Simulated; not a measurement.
A plane-wave DFT run (scalar-relativistic PAW potentials unless the input names others): input and command.

```yaml
crystal:
  lattice:
    - [-1.7865467539, 2.4027357366, 2.5994333818]
    - [1.7865467539, -2.4027357366, 2.5994333818]
    - [1.7865467539, 2.4027357366, -2.5994333818]
  atoms:
    - { symbol: Li, position: [0.7385447255, 0.2385447255, 0.5] }
    - { symbol: Li, position: [0.2614552745, 0.7614552745, 0.5] }
    - { symbol: C, position: [0.1307754622, 0.0, 0.1307754622] }
    - { symbol: C, position: [0.8692245378, 0.0, 0.8692245378] }
basis:
  ecutwfc: 420
  ecutrho_ratio: 1
kpoints:
  mp_grid: { grid: [8, 8, 8] }
hamiltonian:
  xc: pbesol
scf:
  occupations: { method: gaussian, width: 0.05 }
  max_iter: 75
output:
  forces: true
  eigenvalues: true
  stress: true
```

```bash
dft run input.yaml --threads 1 --pin off --max-ram 2560MiB --backend cpu --events-out ev --progress --plain --runs-dir out
```

Abridged log:
```
Basis set: ecut = 420 eV, 873 PW (Γ), exchange–correlation on 40×40×40 points (8 copies of the dense FFT grid, shifted against one another)
Bands: 11, of which v1, the nominal top of the filled ones, is band 7 counted from 1 (6 counted from 0)
Symmetry: 8 space group operations
k-points: 95 of 512
SCF iter   1: F=—  HF=-899.159209 eV  |F-HF|=—  |Δ(HF+E_count)|=         —  Δρ=5.26e-3  dr2=1.48e-2  ethr=1.77e-3  ⟨swp⟩=4.8  Hψ=5608  notcnv=0
SCF iter   2: F=—  HF=-899.156089 eV  |F-HF|=—  |Δ(HF+E_count)|=   3.12e-3  Δρ=1.29e-3  dr2=4.48e-4  ethr=1.05e-4  ⟨swp⟩=2.6  Hψ=2562  notcnv=0
SCF iter   3: F=—  HF=-899.156305 eV  |F-HF|=—  |Δ(HF+E_count)|=   2.15e-4  Δρ=4.93e-4  dr2=6.15e-5  ethr=3.20e-6  ⟨swp⟩=2.1  Hψ=1686  notcnv=0
SCF iter   4: F=—  HF=-899.156967 eV  |F-HF|=—  |Δ(HF+E_count)|=   6.62e-4  Δρ=9.15e-5  dr2=1.61e-6  ethr=4.39e-7  ⟨swp⟩=2.0  Hψ=1710  notcnv=0
SCF iter   5: F=-899.156974 eV  HF=-899.156973 eV  |F-HF|=2.27e-7  |Δ(HF+E_count)|=   6.76e-6  Δρ=1.57e-5  dr2=6.28e-8  ethr=1.15e-8  ⟨swp⟩=2.1  Hψ=1561  notcnv=0
SCF iter   6: F=-899.156974 eV  HF=-899.156974 eV  |F-HF|=1.30e-9  |Δ(HF+E_count)|=   2.51e-7  Δρ=2.09e-6  dr2=9.40e-10  ethr=4.48e-10  ⟨swp⟩=2.8  Hψ=4099  notcnv=0
SCF 1 converged in 6 iterations: F = -899.156974 eV  dr2 = 9.40e-10
SCF converged after 6 iterations
Free energy (F): -899.156974 eV
Harris-Foulkes:  -899.156974 eV  (|F-HF|=1.30e-9)
Internal energy: -899.156974 eV  (E = F + TS)
E sigma→0 (E₀):  -899.156974 eV
Fermi energy:    2.908997 eV
--- Forces (eV/Å), atoms counted from 1 ---
  atom   1  Li     0.00000000     0.00000000     0.04606157
  atom   2  Li     0.00000000     0.00000000    -0.04606157
  atom   3  C      0.00000000     0.00180888     0.00000000
  atom   4  C      0.00000000    -0.00180888     0.00000000
--- Stress (GPa, compression-positive) ---
        1.485053       0.000000       0.000000
        0.000000       1.105766       0.000000
        0.000000       0.000000       2.885748
  P = ⅓ Tr σ = 1.8255 GPa (18.255 kbar)
```

Problem. What should be changed?

Solution. The fault is a density cutoff too low for products of the waves, which reach up to 4 times the waves' cutoff (basis.ecutrho_ratio: not typed → 1, the first being the value of the sound run). Setting it back cures it. The log, from which this was withheld above, says: «Warning: basis.ecutrho_ratio = 1 (ecutrho = 420 eV) is below the records' recommended 1680 eV» «settings of this run that can trade accuracy for cost: basis.ecutrho_ratio < 4. Do not mix this run's numbers with those of runs without the same settings; the input reference describes each key» The run converged all the same, with an energy at zero smearing 11.03 meV/atom below the reference's, pressure 1.83 GPa, largest force 0.046 eV/Å, gap on the mesh 3.22 eV, so convergence alone doesn't show that an input is right. A reference run from the same start on usual settings converged with pressure 0.78 GPa, largest force 0.031 eV/Å, gap on the mesh 3.20 eV.

The run took 3.9 s on 1 thread of Arm Neoverse V1, on a shared host, peak memory 0.31 GiB.